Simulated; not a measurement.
# MoP2: tests of the settings, part 4 of 4

Aim, for MoP2: relax the cell with several choices of dispersion correction.

DFT PBE, scalar-relativistic, plane waves, PAW for the base; runs at other levels say so in their headings and inputs. The steps go on from the part before. Steps at another level of theory say so in their titles or inputs.

**6. Relaxation, dispersion correction: r2SCAN, rVV10**

input.yaml

```yaml
crystal:
  lattice:
    - [1.5816962839, -5.5984783355, 0.0]
    - [1.5816962839, 5.5984783355, 0.0]
    - [0.0, 0.0, 4.99442287]
  atoms:
    - { symbol: Mo, position: [0.90647496, 0.09352504, 0.49906604] }
    - { symbol: Mo, position: [0.09352504, 0.90647496, 0.99906604] }
    - { symbol: P, position: [0.5691203, 0.4308797, 0.38022744] }
    - { symbol: P, position: [0.4308797, 0.5691203, 0.88022744] }
    - { symbol: P, position: [0.29964667, 0.70035333, 0.19570753] }
    - { symbol: P, position: [0.70035333, 0.29964667, 0.69570753] }
basis:
  ecutwfc: 500
kpoints:
  mp_grid: { grid: [12, 12, 8] }
hamiltonian:
  xc: r2scan
  dispersion: rvv10
scf:
  occupations: { method: gaussian, width: 0.1 }
output:
  forces: true
  stress: true
  eigenvalues: true
relax:
  adjacent_minimum: "off"
  f_tol: 0.01
  max_steps: 60
  cell: { stress_tol: 0.05 }
```

Command:

```console
> dft run input.yaml --threads 1 --pin off --max-ram 2560MiB --backend cpu --events-out ev --progress --plain --runs-dir out
```

What it wrote:

```text
Warning: RAYON_NUM_THREADS=1 ignored (pool sized by the plan → 1); use --threads N
Engine: dft, x86_64-unknown-linux-gnu
Pseudopotentials: kind: paw
Pseudopotential: Mo, paw, valence charge 14, recommended cutoff 500 eV (meta_gga), Mo.paw
Pseudopotential: P, paw, valence charge 5, recommended cutoff 500 eV (meta_gga), P.paw
Functional definition: r2SCAN+rVV10
  parameter k0 = 0.174
  parameter k1 = 0.065
  parameter a1 = 4.9479
  exchange = r2scan_x(k0 = k0, k1 = k1, a1 = a1)
  correlation = r2scan_c + rvv10(11.95, 0.0093)
Crystal: 6 atoms, lattice volume = 88.452 Å³
Basis set: ecut = 500 eV, 2231 PW (Γ), exchange–correlation on 192×192×180 points (64 copies of the dense FFT grid, shifted against one another)
Bands: 30, of which v1, the nominal top of the filled ones, is band 24 counted from 1 (23 counted from 0)
Symmetry: 4 space group operations
Space group: Cmc21 (ITA 36), of the structure as read, at distance tolerance 4.5e-5 Å
k-points: 215 of 1152 (time reversal used)
Non-local potential: Mo, projectors of the file, l = 0: 3, l = 1: 2, l = 2: 2, l = 3: 1
Non-local potential: P, projectors of the file, l = 0: 2, l = 1: 2, l = 2: 2
PAW form: soft (Blöchl's): semilocal exchange-correlation on the pseudo side does not see the compensation charge
rVV10 density: all electrons in the spheres
PAW frozen core: Mo, regenerated for the run's functional (the file was generated under x = pbe(κ = 0.804, μ = 0.2195149727645171), c = pbe(β = 0.06672455060314922))
PAW frozen core: P, regenerated for the run's functional (the file was generated under x = pbe(κ = 0.804, μ = 0.2195149727645171), c = pbe(β = 0.06672455060314922))
PAW one-centre angular grid: Mo, 590 points (default); XC on 160 Gauss nodes
PAW one-centre angular grid: P, 302 points (default); XC on 160 Gauss nodes
Initial density: superposition of atomic densities (neutral atoms: chi_scale 0, normalization atom), corrected by the library's trained network
Initial wavefunctions: pseudopotential atomic-orbital guess
Functional: x = r2scan, c = r2scan + rvv10(b = 11.95, C = 0.0093); τ floored in thin density (d = 2e-4 eV/Å³)
SCF iter   1: F=—  HF=-12970.350275 eV  |F-HF|=—  |Δ(HF+E_count)|=         —  Δρ=9.38e-3  dr2=4.21e-2  dr2_τ=7.52e-2  ethr=1.77e-3  ⟨swp⟩=6.4  Hψ=30790  notcnv=0
preconditioner: auto → Kerker (q_TF=auto, 2.464 Å⁻¹)  [metal: Δε(μ)=0.003 eV  Ē_g=7.961 eV  σ=0.100 eV  W_gap=0.02  n_scr=22 (ndim 8)  ℏωp=22.3 eV  f_vac=0.000  D(μ)=1.12/eV (n_scr^D=4)]
SCF iter   2: F=—  HF=-12970.447210 eV  |F-HF|=—  |Δ(HF+E_count)|=   9.69e-2  Δρ=5.71e-3  dr2=1.46e-2  dr2_τ=1.16e-3  ethr=8.77e-5  ⟨swp⟩=2.0  Hψ=12546  notcnv=0  defer=323
SCF iter   3: F=—  HF=-12970.452720 eV  |F-HF|=—  |Δ(HF+E_count)|=   5.51e-3  Δρ=8.32e-4  dr2=5.80e-4  dr2_τ=1.55e-4  ethr=3.05e-5  ⟨swp⟩=2.7  Hψ=10975  notcnv=0  defer=323
SCF iter   4: F=—  HF=-12970.452922 eV  |F-HF|=—  |Δ(HF+E_count)|=   2.02e-4  Δρ=3.12e-4  dr2=1.06e-4  dr2_τ=1.30e-5  ethr=1.21e-6  ⟨swp⟩=2.3  Hψ=9829  notcnv=0  defer=323
SCF iter   5: F=—  HF=-12970.452943 eV  |F-HF|=—  |Δ(HF+E_count)|=   2.14e-5  Δρ=1.16e-4  dr2=2.01e-5  dr2_τ=1.89e-6  ethr=2.22e-7  ⟨swp⟩=2.0  Hψ=9017  notcnv=0  defer=323
SCF iter   6: F=—  HF=-12970.452927 eV  |F-HF|=—  |Δ(HF+E_count)|=   1.62e-5  Δρ=2.61e-5  dr2=5.85e-7  dr2_τ=4.99e-8  ethr=4.19e-8  ⟨swp⟩=2.0  Hψ=9063  notcnv=0  defer=323
SCF iter   7: F=-12970.452927 eV  HF=-12970.452927 eV  |F-HF|=7.75e-9  |Δ(HF+E_count)|=   3.54e-7  Δρ=4.87e-6  dr2=2.11e-8  dr2_τ=2.97e-9  ethr=2.08e-10  ⟨swp⟩=10.1  Hψ=32810  notcnv=0
SCF 1 converged in 7 iterations: F = -12970.452927 eV  dr2 = 2.11e-8
relax step   1: F+E_penalty+E_count = -12970.45292746 eV  Δ(F+E_penalty+E_count) = +0.000e0 eV  max|allowed force component| = 8.212e-2 eV/Å  Δτ_max = 0.0000 Å  P = -0.900 GPa  Ω = 88.452 Å³  (7 SCF iters, dr2 threshold 1.00e-7 eV, accepted)
Crystal: 6 atoms, lattice volume = 87.643 Å³
Basis set: ecut = 500 eV, 2207 PW (Γ), exchange–correlation on 192×192×180 points (64 copies of the dense FFT grid, shifted against one another)
rVV10 density: all electrons in the spheres
Initial density: handed on by an earlier stage of this run
Initial wavefunctions: those handed on with the density
iter 1 solved again at ethr=5.51e-6 eV; its pass at ethr=3.10e-3 eV (dr2=2.65e-3 eV) is discarded
SCF iter   1: F=—  HF=-12970.443183 eV  |F-HF|=—  |Δ(HF+E_count)|=         —  Δρ=1.59e-3  dr2=2.81e-3  dr2_τ=1.40e-2  ethr=5.51e-6  ⟨swp⟩=2.0  Hψ=33610  notcnv=0
preconditioner: auto → Kerker (q_TF=auto, 2.468 Å⁻¹)  [metal: Δε(μ)=0.004 eV  Ē_g=7.997 eV  σ=0.100 eV  W_gap=0.02  n_scr=22 (ndim 8)  ℏωp=22.4 eV  f_vac=0.000  D(μ)=1.10/eV (n_scr^D=4)]
SCF iter   2: F=—  HF=-12970.453400 eV  |F-HF|=—  |Δ(HF+E_count)|=   1.02e-2  Δρ=9.88e-4  dr2=8.52e-4  dr2_τ=4.37e-5  ethr=5.51e-6  ⟨swp⟩=2.0  Hψ=11618  notcnv=0
SCF iter   3: F=—  HF=-12970.453400 eV  |F-HF|=—  |Δ(HF+E_count)|=   2.42e-7  Δρ=3.42e-4  dr2=1.84e-4  dr2_τ=2.84e-5  ethr=1.78e-6  ⟨swp⟩=2.3  Hψ=9503  notcnv=0
SCF iter   4: F=—  HF=-12970.453369 eV  |F-HF|=—  |Δ(HF+E_count)|=   3.04e-5  Δρ=9.37e-5  dr2=7.34e-6  dr2_τ=8.18e-7  ethr=3.84e-7  ⟨swp⟩=2.3  Hψ=8752  notcnv=0
SCF iter   5: F=—  HF=-12970.453371 eV  |F-HF|=—  |Δ(HF+E_count)|=   1.94e-6  Δρ=4.02e-5  dr2=2.32e-6  dr2_τ=9.70e-8  ethr=1.53e-8  ⟨swp⟩=2.6  Hψ=10227  notcnv=0
SCF iter   6: F=-12970.453372 eV  HF=-12970.453372 eV  |F-HF|=9.42e-9  |Δ(HF+E_count)|=   4.01e-7  Δρ=7.19e-6  dr2=5.45e-8  dr2_τ=4.25e-9  ethr=1.25e-9  ⟨swp⟩=3.3  Hψ=24616  notcnv=0
SCF 2 converged in 6 iterations: F = -12970.453372 eV  dr2 = 5.45e-8
relax step   2: F+E_penalty+E_count = -12970.45337181 eV  Δ(F+E_penalty+E_count) = -4.443e-4 eV  max|allowed force component| = 7.293e-2 eV/Å  Δτ_max = 0.0129 Å  P = +0.495 GPa  Ω = 87.643 Å³  energy of the carried Pulay correction = +2.109e-4 eV  (6 SCF iters, dr2 threshold 6.00e-7 eV, accepted)
Crystal: 6 atoms, lattice volume = 87.965 Å³
Basis set: ecut = 500 eV, 2223 PW (Γ), exchange–correlation on 192×192×180 points (64 copies of the dense FFT grid, shifted against one another)
rVV10 density: all electrons in the spheres
iter 1 solved again at ethr=1.54e-6 eV; its pass at ethr=3.10e-3 eV (dr2=7.41e-4 eV) is discarded
SCF iter   1: F=—  HF=-12970.452605 eV  |F-HF|=—  |Δ(HF+E_count)|=         —  Δρ=9.02e-4  dr2=7.68e-4  dr2_τ=4.19e-3  ethr=1.54e-6  ⟨swp⟩=2.5  Hψ=33136  notcnv=0
preconditioner: auto → Kerker (q_TF=auto, 2.466 Å⁻¹)  [metal: Δε(μ)=0.007 eV  Ē_g=7.977 eV  σ=0.100 eV  W_gap=0.04  n_scr=22 (ndim 8)  ℏωp=22.4 eV  f_vac=0.000  D(μ)=1.12/eV (n_scr^D=4)]
SCF iter   2: F=—  HF=-12970.455329 eV  |F-HF|=—  |Δ(HF+E_count)|=   2.72e-3  Δρ=5.68e-4  dr2=2.51e-4  dr2_τ=1.20e-5  ethr=1.54e-6  ⟨swp⟩=2.0  Hψ=11618  notcnv=0
SCF iter   3: F=—  HF=-12970.455317 eV  |F-HF|=—  |Δ(HF+E_count)|=   1.16e-5  Δρ=1.78e-4  dr2=5.02e-5  dr2_τ=8.50e-6  ethr=5.22e-7  ⟨swp⟩=2.1  Hψ=9176  notcnv=0
SCF iter   4: F=—  HF=-12970.455314 eV  |F-HF|=—  |Δ(HF+E_count)|=   3.43e-6  Δρ=5.05e-5  dr2=1.89e-6  dr2_τ=2.97e-7  ethr=1.05e-7  ⟨swp⟩=2.3  Hψ=8955  notcnv=0
SCF iter   5: F=—  HF=-12970.455314 eV  |F-HF|=—  |Δ(HF+E_count)|=   4.82e-7  Δρ=2.31e-5  dr2=7.05e-7  dr2_τ=2.89e-8  ethr=1.25e-9  ⟨swp⟩=5.4  Hψ=26544  notcnv=0
SCF iter   6: F=-12970.455314 eV  HF=-12970.455314 eV  |F-HF|=2.41e-9  |Δ(HF+E_count)|=   1.24e-7  Δρ=3.73e-6  dr2=1.67e-8  dr2_τ=1.38e-9  ethr=1.25e-9  ⟨swp⟩=4.0  Hψ=20747  notcnv=0
SCF 3 converged in 6 iterations: F = -12970.455314 eV  dr2 = 1.67e-8
relax step   3: F+E_penalty+E_count = -12970.45531441 eV  Δ(F+E_penalty+E_count) = -1.943e-3 eV  max|allowed force component| = 2.252e-2 eV/Å  Δτ_max = 0.0067 Å  P = +0.010 GPa  Ω = 87.965 Å³  energy of the carried Pulay correction = +1.267e-4 eV  (6 SCF iters, dr2 threshold 6.00e-7 eV, accepted)
rVV10 density: all electrons in the spheres
iter 1 solved again at ethr=8.33e-9 eV; its pass at ethr=3.10e-3 eV (dr2=4.00e-6 eV) is discarded
SCF iter   1: F=—  HF=-12970.455327 eV  |F-HF|=—  |Δ(HF+E_count)|=         —  Δρ=7.60e-5  dr2=4.07e-6  dr2_τ=3.82e-5  ethr=8.33e-9  ⟨swp⟩=2.9  Hψ=32915  notcnv=0
preconditioner: auto → Kerker (q_TF=auto, 2.466 Å⁻¹)  [metal: Δε(μ)=0.001 eV  Ē_g=7.977 eV  σ=0.100 eV  W_gap=0.00  n_scr=22 (ndim 8)  ℏωp=22.4 eV  f_vac=0.000  D(μ)=1.11/eV (n_scr^D=4)]
SCF iter   2: F=—  HF=-12970.455348 eV  |F-HF|=—  |Δ(HF+E_count)|=   2.11e-5  Δρ=4.70e-5  dr2=1.25e-6  dr2_τ=9.53e-8  ethr=8.33e-9  ⟨swp⟩=2.0  Hψ=11619  notcnv=0
SCF iter   3: F=—  HF=-12970.455349 eV  |F-HF|=—  |Δ(HF+E_count)|=   2.03e-7  Δρ=1.47e-5  dr2=1.93e-7  dr2_τ=3.81e-8  ethr=2.61e-9  ⟨swp⟩=2.9  Hψ=11277  notcnv=0
SCF iter   4: F=-12970.455349 eV  HF=-12970.455349 eV  |F-HF|=1.44e-9  |Δ(HF+E_count)|=   2.41e-8  Δρ=3.57e-6  dr2=1.15e-8  dr2_τ=1.60e-9  ethr=6.61e-11  ⟨swp⟩=3.2  Hψ=27504  notcnv=0
SCF 4 converged in 4 iterations: F = -12970.455349 eV  dr2 = 1.15e-8
relax step   4: F+E_penalty+E_count = -12970.45534857 eV  Δ(F+E_penalty+E_count) = -3.416e-5 eV  max|allowed force component| = 1.291e-2 eV/Å  Δτ_max = 0.0007 Å  P = +0.022 GPa  Ω = 87.965 Å³  energy of the carried Pulay correction = +1.268e-4 eV  (4 SCF iters, dr2 threshold 3.17e-8 eV, accepted)
Crystal: 6 atoms, lattice volume = 87.993 Å³
rVV10 density: all electrons in the spheres
iter 1 solved again at ethr=2.46e-8 eV; its pass at ethr=3.10e-3 eV (dr2=1.18e-5 eV) is discarded
SCF iter   1: F=—  HF=-12970.455353 eV  |F-HF|=—  |Δ(HF+E_count)|=         —  Δρ=1.05e-4  dr2=1.21e-5  dr2_τ=8.97e-6  ethr=2.46e-8  ⟨swp⟩=2.8  Hψ=34186  notcnv=0
preconditioner: auto → Kerker (q_TF=auto, 2.466 Å⁻¹)  [metal: Δε(μ)=0.004 eV  Ē_g=7.974 eV  σ=0.100 eV  W_gap=0.02  n_scr=22 (ndim 8)  ℏωp=22.4 eV  f_vac=0.000  D(μ)=1.11/eV (n_scr^D=4)]
SCF iter   2: F=—  HF=-12970.455363 eV  |F-HF|=—  |Δ(HF+E_count)|=   9.92e-6  Δρ=5.91e-5  dr2=2.59e-6  dr2_τ=1.87e-7  ethr=2.46e-8  ⟨swp⟩=2.1  Hψ=9362  notcnv=0
SCF iter   3: F=—  HF=-12970.455343 eV  |F-HF|=—  |Δ(HF+E_count)|=   1.92e-5  Δρ=1.77e-5  dr2=2.68e-7  dr2_τ=4.48e-8  ethr=5.40e-9  ⟨swp⟩=2.3  Hψ=9433  notcnv=0
SCF iter   4: F=-12970.455343 eV  HF=-12970.455343 eV  |F-HF|=2.91e-11  |Δ(HF+E_count)|=   1.38e-8  Δρ=3.08e-6  dr2=1.01e-8  dr2_τ=4.92e-10  ethr=2.17e-11  ⟨swp⟩=3.4  Hψ=28076  notcnv=0
SCF 5 converged in 4 iterations: F = -12970.455343 eV  dr2 = 1.01e-8
relax step   5: F+E_penalty+E_count = -12970.45534341 eV  Δ(F+E_penalty+E_count) = +5.159e-6 eV  max|allowed force component| = 1.066e-2 eV/Å  Δτ_max = 0.0010 Å  P = -0.058 GPa  Ω = 87.993 Å³  energy of the carried Pulay correction = +1.193e-4 eV  (4 SCF iters, dr2 threshold 1.04e-8 eV, accepted)
Crystal: 6 atoms, lattice volume = 87.973 Å³
rVV10 density: all electrons in the spheres
iter 1 solved again at ethr=4.68e-9 eV; its pass at ethr=3.10e-3 eV (dr2=2.25e-6 eV) is discarded
SCF iter   1: F=—  HF=-12970.455357 eV  |F-HF|=—  |Δ(HF+E_count)|=         —  Δρ=5.70e-5  dr2=2.36e-6  dr2_τ=1.21e-5  ethr=4.68e-9  ⟨swp⟩=3.1  Hψ=33749  notcnv=0
preconditioner: auto → Kerker (q_TF=auto, 2.466 Å⁻¹)  [metal: Δε(μ)=0.004 eV  Ē_g=7.977 eV  σ=0.100 eV  W_gap=0.02  n_scr=22 (ndim 8)  ℏωp=22.4 eV  f_vac=0.000  D(μ)=1.11/eV (n_scr^D=4)]
SCF iter   2: F=—  HF=-12970.455366 eV  |F-HF|=—  |Δ(HF+E_count)|=   8.82e-6  Δρ=3.66e-5  dr2=8.26e-7  dr2_τ=3.93e-8  ethr=4.68e-9  ⟨swp⟩=2.0  Hψ=11619  notcnv=0
SCF iter   3: F=—  HF=-12970.455366 eV  |F-HF|=—  |Δ(HF+E_count)|=   4.89e-8  Δρ=6.26e-6  dr2=2.80e-8  dr2_τ=1.38e-8  ethr=1.72e-9  ⟨swp⟩=2.0  Hψ=9551  notcnv=0
SCF iter   4: F=-12970.455366 eV  HF=-12970.455366 eV  |F-HF|=1.60e-10  |Δ(HF+E_count)|=   8.50e-9  Δρ=1.82e-6  dr2=2.91e-9  dr2_τ=1.41e-10  ethr=4.01e-11  ⟨swp⟩=4.1  Hψ=21468  notcnv=0
SCF 6 converged in 4 iterations: F = -12970.455366 eV  dr2 = 2.91e-9
relax step   6: F+E_penalty+E_count = -12970.45536578 eV  Δ(F+E_penalty+E_count) = -2.237e-5 eV  max|allowed force component| = 3.568e-4 eV/Å  Δτ_max = 0.0006 Å  P = -0.000 GPa  Ω = 87.973 Å³  energy of the carried Pulay correction = +1.245e-4 eV  (4 SCF iters, dr2 threshold 1.93e-8 eV, accepted)
rVV10 density: all electrons in the spheres
Initial wavefunctions: pseudopotential atomic-orbital guess (no wavefunctions were taken with the density)
iter 1 solved again at ethr=1.47e-7 eV; its pass at ethr=3.10e-3 eV (dr2=7.07e-5 eV) is discarded
SCF iter   1: F=—  HF=-12970.455259 eV  |F-HF|=—  |Δ(HF+E_count)|=         —  Δρ=1.14e-5  dr2=1.33e-8  dr2_τ=1.20e-7  ethr=1.47e-7  ⟨swp⟩=3.2  Hψ=48129  notcnv=0
eigensolver tolerance schedule: the retry pair's looser diagonalisation over-reported the residual by 5326.42 of it (diagonalisation noise at 0.34 of the residual, at the tolerance the schedule requests for it); recorded, not acted on — ethr = c·dr2/N_el stays at c = 1.0e-1
preconditioner: auto → Kerker (q_TF=auto, 2.466 Å⁻¹)  [metal: Δε(μ)=0.004 eV  Ē_g=7.976 eV  σ=0.100 eV  W_gap=0.02  n_scr=22 (ndim 8)  ℏωp=22.4 eV  f_vac=0.000  D(μ)=1.11/eV (n_scr^D=4)]
SCF iter   2: F=—  HF=-12970.455239 eV  |F-HF|=—  |Δ(HF+E_count)|=   1.97e-5  Δρ=6.23e-6  dr2=4.94e-9  dr2_τ=5.35e-9  ethr=2.76e-11  ⟨swp⟩=2.9  Hψ=14347  notcnv=0
SCF iter   3: F=—  HF=-12970.455239 eV  |F-HF|=—  |Δ(HF+E_count)|=   2.67e-8  Δρ=3.93e-7  dr2=9.34e-11  dr2_τ=1.37e-10  ethr=1.03e-11  ⟨swp⟩=2.0  Hψ=10879  notcnv=0
SCF iter   4: F=-12970.455239 eV  HF=-12970.455239 eV  |F-HF|=3.64e-12  |Δ(HF+E_count)|=  2.09e-10  Δρ=1.58e-7  dr2=3.05e-11  dr2_τ=3.11e-12  ethr=1.00e-12  ⟨swp⟩=5.8  Hψ=26745  notcnv=0
SCF 7 converged in 4 iterations: F = -12970.455239 eV  dr2 = 3.05e-11
relax step   7: F+E_penalty+E_count = -12970.45523923 eV  Δ(F+E_penalty+E_count) = +1.266e-4 eV  max|allowed force component| = 3.613e-4 eV/Å  Δτ_max = 0.0000 Å  P = -0.001 GPa  Ω = 87.973 Å³  stress off target by 1.22e-3 GPa  SCF on the basis re-selected at this cell (its energy is not comparable with the rows above)  (4 SCF iters)
basis re-selected at this cell: Δ(F+E_penalty+E_count) = +1.266e-4 eV, ΔP = -0.000 GPa vs the last step (what re-selecting the basis moved, of the pressure what is left beyond the Pulay correction that the steps carried, after the strain that the cell walked since its last selection, with what the two solves' SCF thresholds leave and, on support functions, any second-order correction that the steps lacked; it is no measure of the basis error at this ecutwfc). This SCF's stress stands 1.22e-3 GPa from its target on what of the cell is left free (relax.cell.stress_tol is 5.00e-2 GPa) and its largest allowed force component is 3.61e-4 eV/Å (relax.f_tol is 1.00e-2 eV/Å): within both
SCF converged after 4 iterations
Free energy (F): -12970.455239 eV
Harris-Foulkes:  -12970.455239 eV  (|F-HF|=3.64e-12)
Internal energy: -12970.449687 eV  (E = F + TS)
E sigma→0 (E₀):  -12970.452463 eV
Entropy (-TS):   -0.005552 eV (-0.925 meV/atom)
Fermi energy:    14.616348 eV
--- Per-component energies (eV) ---
  E_band       = -167.135634
  E_kinetic    = 1174.579104
  E_local      = -2518.023373  (includes V_loc(G=0)·N_el)
  E_nonlocal   = 415.894341
  E_hartree    = 908.342260
  E_xc         = -592.013227
  E_vxc        = -781.899303  (∫ρ·V_xc dr)
  E_paw        = -8737.708085  (= ΣΔE_a)
  E_vpaw       = -320.599730  (= ΣTr[D̂ρ^β])
  E_aug_tail   = 0.000009  (compensation charges beyond the density's cutoff)
  E_vtau       = 46.228979  (kinetic-family band-sum trace: ∫τ·v_τ [+ j·A + Jᵃ·Aᵃ] dr)
  E_ewald      = -3620.714941
  E_core_change = -0.805776  (= ΣΔE_core)
  E_smearing   = -0.005552  (= −TS)
  E_closure    = 0.000000  (closes the sum)
  Σ components = -12970.455239   (vs F -12970.455239, Δ=0.00e0)
--- Forces (eV/Å), atoms counted from 1 ---
  atom   1  Mo     0.00000000    -0.00016981     0.00034298
  atom   2  Mo     0.00000000     0.00016981     0.00034298
  atom   3  P      0.00000000     0.00005890     0.00001835
  atom   4  P      0.00000000    -0.00005890     0.00001835
  atom   5  P      0.00000000     0.00021354    -0.00036123
  atom   6  P      0.00000000    -0.00021354    -0.00036123
  max |Σ_I F_I| component: 2.05e-7 eV/Å
--- Stress (GPa, compression-positive) ---
        0.000549       0.000000       0.000000
        0.000000      -0.001216       0.000000
        0.000000       0.000000      -0.001186
  P = ⅓ Tr σ = -0.0006 GPa (-0.006 kbar)
--- Band table (eV; the first three rows and the last of 215) ---
  k-point 0: bands = ["-48.2565", "-48.2402", "-21.7040", "-21.6875", "-21.6653", "-21.6532", "-21.5730", "-21.5634", "-0.8849", "1.6840", "4.1269", "4.8415", "7.6933", "8.3304", "9.4233", "9.9527", "10.6853", "12.0828", "12.1654", "12.2060", "12.4952", "13.1477", "13.5071", "13.6643", "15.0622", "15.7855", "15.9634", "16.6467", "17.2784", "19.0635"]
  k-point 1: bands = ["-48.2558", "-48.2408", "-21.7034", "-21.6866", "-21.6661", "-21.6568", "-21.5713", "-21.5628", "-0.7930", "1.6272", "4.1504", "4.6154", "7.7818", "8.4456", "8.7460", "10.5252", "10.9071", "11.8061", "12.0028", "12.2460", "12.8652", "13.1837", "13.4763", "13.8447", "15.1349", "15.8155", "16.0666", "16.8223", "17.2293", "18.9687"]
  k-point 2: bands = ["-48.2541", "-48.2426", "-21.7013", "-21.6842", "-21.6685", "-21.6660", "-21.5674", "-21.5613", "-0.5243", "1.4060", "4.2042", "4.2789", "7.4886", "7.9328", "9.2259", "11.0177", "11.3364", "11.5095", "11.7015", "12.3182", "13.2828", "13.4211", "13.4532", "14.1632", "15.3188", "15.8499", "16.3540", "17.1069", "17.2815", "18.8407"]
  k-point 214: bands = ["-48.2483", "-48.2483", "-21.6954", "-21.6954", "-21.6763", "-21.6763", "-21.5541", "-21.5541", "0.8848", "0.8848", "2.9014", "2.9014", "9.0606", "9.0606", "10.2455", "10.2455", "11.6328", "11.6328", "11.6500", "11.6500", "13.0096", "13.0096", "13.4991", "13.4991", "15.8900", "15.8900", "17.2838", "17.2838", "17.6867", "17.6867"]
--- Relaxed structure (6 steps of the walk, 6 accepted, 1 SCFs on fresh bases) ---
  F+E_penalty+E_count = -12970.45523923 eV   max|allowed force component| = 3.613e-4 eV/Å   (the final SCF, on the basis selected at the relaxed cell)
  cell:  # Å, volume = 87.9733 Å³
    - [1.5770186345762767, -5.58990520846576, 0.0]
    - [1.5770186345762767, 5.58990520846576, 0.0]
    - [0.0, 0.0, 4.989759269237826]
  atoms:
    - { symbol: Mo, position: [0.9066918849851477, 0.0933081150148522, 0.4989228815024428] }
    - { symbol: Mo, position: [0.0933081150148522, 0.9066918849851477, 0.9989228815024429] }
    - { symbol: P, position: [0.5691500029859046, 0.43084999701409543, 0.3800242602866896] }
    - { symbol: P, position: [0.43084999701409543, 0.5691500029859046, 0.8800242602866897] }
    - { symbol: P, position: [0.29910848102506327, 0.7008915189749367, 0.19605386821086745] }
    - { symbol: P, position: [0.7008915189749367, 0.29910848102506327, 0.6960538682108673] }
```

Run time: 8.7 min. Hardware: 1 thread of AMD EPYC 7R43 (Zen 3), shared host; peak memory 1.2 GiB.

Step by step:

| step | energy from step 1 (eV/cell) | largest force component (eV/Å) | pressure (GPa) | volume (Å³) |
| --- | --- | --- | --- | --- |
| 1 | 0.0000 | 0.0821 | -0.90 | 88.45 |
| 2 | -0.0004 | 0.0729 | 0.49 | 87.64 |
| 3 | -0.0024 | 0.0225 | 0.01 | 87.97 |
| 4 | -0.0024 | 0.0129 | 0.02 | 87.96 |
| 5 | -0.0024 | 0.0107 | -0.06 | 87.99 |
| 6 | -0.0024 | 0.0004 | 0.00 | 87.97 |
| 7 | -0.0023 | 0.0004 | 0.00 | 87.97 |

Step 1 is the start. Step 7 repeats the geometry before it on a plane-wave basis chosen anew for that cell, so its energy need not be comparable with the rows above.

Lengths and angles in the start's conventional setting:

|  | before | after | change |
| --- | --- | --- | --- |
| a (Å) | 3.163 | 3.154 | -0.3 % |
| b (Å) | 11.197 | 11.180 | -0.2 % |
| c (Å) | 4.994 | 4.990 | -0.1 % |
| volume (Å³/atom) | 14.74 | 14.66 | -0.5 % |
| shortest distance (Å) | 2.154 | 2.158 | +0.2 % |
| space group (0.01 Å) | Cmc2_1 | Cmc2_1 | same |

The run keeps the 4 symmetry operations of the start, so it could not have lowered the symmetry.

This run gives -2161.7421 eV/atom at zero smearing, volume 14.66 Å³/atom and no gap on the mesh.

**7. Summary: the dispersion correction of a full relaxation**

Each run relaxed cell and atoms to zero pressure from the same start. Lengths are those of the conventional cell, space group Cmc2_1.

| dispersion correction | a (Å) | b (Å) | c (Å) | volume (Å³/atom) | volume against the start | gap on the mesh (eV) | CPU time |
| --- | --- | --- | --- | --- | --- | --- | --- |
| PBE, none | 3.162 | 11.227 | 5.006 | 14.81 | +0.4 % | metal | 3.4 min |
| PBE, D3(BJ) | 3.119 | 11.125 | 4.942 | 14.29 | -3.1 % | metal | 3.6 min |
| PBE, D3(BJ)+ATM | 3.125 | 11.140 | 4.952 | 14.37 | -2.5 % | metal | 4.4 min |
| PBE, D4 | 3.125 | 11.138 | 4.953 | 14.37 | -2.5 % | metal | 4.4 min |
| r2SCAN, none | 3.163 | 11.196 | 5.001 | 14.76 | +0.1 % | metal | 4.5 min |
| r2SCAN, rVV10 | 3.154 | 11.180 | 4.990 | 14.66 | -0.5 % | metal | 8.7 min |

Times: CPU seconds on a shared machine, a rough guide.

**8. Outcome**

The summary covers parts 1 to 4.

| quantity | value |
| --- | --- |
| relaxed volume by dispersion correction (Å³/atom) | PBE, none: 14.81; PBE, D3(BJ): 14.29; PBE, D3(BJ)+ATM: 14.37; PBE, D4: 14.37; r2SCAN, none: 14.76; r2SCAN, rVV10: 14.66 |

What this shows: The relaxed volumes span 3.6 %, from PBE, D3(BJ) (smallest) to PBE, none (largest). The pair corrections change the volume by up to -3.5 %; an added attraction shrinks any cell somewhat, needed or not. 
